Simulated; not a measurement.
BP: a jump of Na

Computed with DFT PBE, scalar-relativistic, plane waves, PAW. (420 eV cutoff, 2×2×2 k-mesh, shifted by half a step, Gaussian smearing of 0.02 eV, no spin polarisation)

In a supercell of 32 host sites with charge +1, interstitial Na hops to an equivalent place, moving 3.22 Å between the relaxed ends. Climbing-image nudged elastic band at fixed cell with images 0 (start) to 6 (end), the path measured over all atoms, converged to 0.05 eV/Å; the order of the saddle wasn't checked, and the small cell leaves errors of about a tenth of an eV.

Start:

```xyz
33
Lattice="-4.5482 4.5482 -4.5482 -4.5482 -4.5482 4.5482 4.5482 4.5482 4.5482" Properties=species:S:1:pos:R:3 pbc="T T T"
B    -0.0289    2.2683    2.2683
B     0.0058    0.0058    4.5194
B     2.2006    2.2006    4.6214
B    -4.4749    2.2006    2.2006
B    -2.2453    4.5540    2.2682
B    -4.5424    2.2683   -2.2452
B     0.0058    4.5194    0.0058
B    -2.2452    2.2682    4.5540
B    -4.5770    0.0058    0.0058
B    -2.2799    2.3030    0.0058
B     2.2006    4.6214    2.2006
B    -4.5424   -2.2452    2.2683
B    -2.2799    0.0058    2.3029
B     0.0736    0.0735    0.0736
B    -2.2799   -2.2799    4.5194
B    -2.2799    4.5194   -2.2799
P     1.1745    1.1745    1.1745
P    -3.4112    3.4112   -1.1370
P    -1.1371    5.5760   -1.1371
P    -3.3737    1.0996    1.0996
P    -1.1370    3.4112    1.1370
P     1.0996    5.7227    1.0996
P    -3.4112   -1.1370    3.4112
P    -1.1370    1.1370    3.4112
P     1.0278    3.4111    3.4111
P    -1.1370    1.2464   -1.1371
P    -1.1371   -1.1371    5.5760
P     1.0996    1.0997    5.7226
P    -1.1370   -1.1371    1.2464
P    -3.3018    3.4111    3.4112
P    -5.6852    1.1370   -1.1370
P    -5.6852   -1.1370    1.1370
Na    3.4113    3.4114    3.4113
```

Atom 33 jumps to (3.411, 5.685, 5.685) Å.

Problem. Give the energy along the band and the structure at its top.

Solution.
| image | path (Å) | E − E(0) (eV) | Na x (Å) | Na y (Å) | Na z (Å) | force on Na (eV/Å) |
| --- | --- | --- | --- | --- | --- | --- |
| 0 | 0.00 | 0.000 | 3.411 | 3.411 | 3.411 | 0.00 |
| 1 | 0.77 | 1.599 | 3.031 | 3.801 | 3.801 | 2.44 |
| 2 | 1.54 | 1.707 | 2.600 | 4.238 | 4.238 | 1.84 |
| 3 | 2.31 | 1.021 | 2.373 | 4.660 | 4.660 | 1.14 |
| 4 | 3.08 | 2.130 | 2.813 | 5.064 | 5.064 | 0.01 |
| 5 | 3.67 | 1.074 | 3.136 | 5.398 | 5.398 | 2.74 |
| 6 | 4.26 | 0.000 | 3.411 | 5.685 | 5.685 | 0.00 |

Barrier 2.13 eV. Image 4:
```xyz
33
Lattice="-4.5482 4.5482 -4.5482 -4.5482 -4.5482 4.5482 4.5482 4.5482 4.5482" Properties=species:S:1:pos:R:3 pbc="T T T"
B     0.0106    2.2616    2.2616
B     0.0056    0.0027    4.5449
B     2.3021    2.2362    4.5531
B    -4.6319    2.3399    2.3399
B    -2.2483    4.5453    2.2571
B    -4.4592    2.1670   -2.2084
B     0.0056    4.5449    0.0027
B    -2.2483    2.2571    4.5453
B    -4.5632    0.0049    0.0049
B    -2.3086    2.4340   -0.0548
B     2.3021    4.5531    2.2362
B    -4.4592   -2.2084    2.1670
B    -2.3086   -0.0548    2.4340
B     0.1830   -0.0565   -0.0565
B    -2.2541   -2.2910    4.5509
B    -2.2541    4.5509   -2.2910
P     1.1810    1.1293    1.1293
P    -3.4220    3.4598   -1.1708
P    -1.1440    5.6695   -1.1265
P    -3.6254    1.2276    1.2276
P    -1.1218    3.4321    1.1295
P     1.1707    5.6549    1.1212
P    -3.4220   -1.1708    3.4598
P    -1.1218    1.1295    3.4321
P     1.1666    3.4177    3.4177
P    -1.0231    1.2272   -1.3747
P    -1.1440   -1.1265    5.6695
P     1.1707    1.1212    5.6549
P    -1.0231   -1.3747    1.2272
P    -3.3390    3.3772    3.3772
P    -5.6781    1.1072   -1.1265
P    -5.6781   -1.1265    1.1072
Na    2.8132    5.0640    5.0640
```

Cost: 1 run of about 9.9 core-minutes, on Intel Xeon Platinum 8581C (Emerald Rapids) (shared hosts).